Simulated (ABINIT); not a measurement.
Here is an ABINIT 10.8.3 (patched build) calculation.

The input run.abi:

```
# Pseudopotentials
pp_dirpath "./"
pseudos "Au.upf, Ag.upf"

# Structure
acell 3*1.0
rprim
     5.5466609953     0.0000000000     0.0000000000
    -2.7733304977     4.8035493281     0.0000000000
     0.0000000000     0.0000000000     8.8758641779
ntypat 2
znucl 79 47
natom 2
typat 1 2
xred
     0.6666666667     0.3333333333     0.0000000000
     0.0000000000     0.0000000000     0.5000000000

# Plane-wave basis
ecut 40.0

# k points
kptopt 1
ngkpt 8 8 4
nshiftk 1
shiftk 0.0 0.0 0.0

# Exchange and correlation
ixc 7

# Bands and occupations
nband 23
occopt 3
tsmear 0.05 eV

# SCF cycle
nstep 100
tolvrs 1.0e-10

# Output
iomode 3
prtwf 0
prteig 0
prtebands 0
enunit 1
prtden 1
prtvha 1
prtvclmb 1
prtpot 1
prtelf 1
```

Potentials or basis: PseudoDojo NC SR LDA v0.4.1 standard.

Run with:

```console
$ mpirun --bind-to none -np 4 abinit run.abi > log 2>&1
```

**Question.** Predict the band gap on the k mesh.

**Answer.** None (metal or under the smearing width).

**Question.** What does it give for the pressure?

**Answer.** -9.5 GPa.

The run has no spin-orbit coupling, so splittings on Au are missing.

The LDA single point behind this (2 atoms in its input) took 18 s (wall time) on 4 MPI ranks of Intel Xeon 6975P-C (Granite Rapids). The host was shared with other jobs.
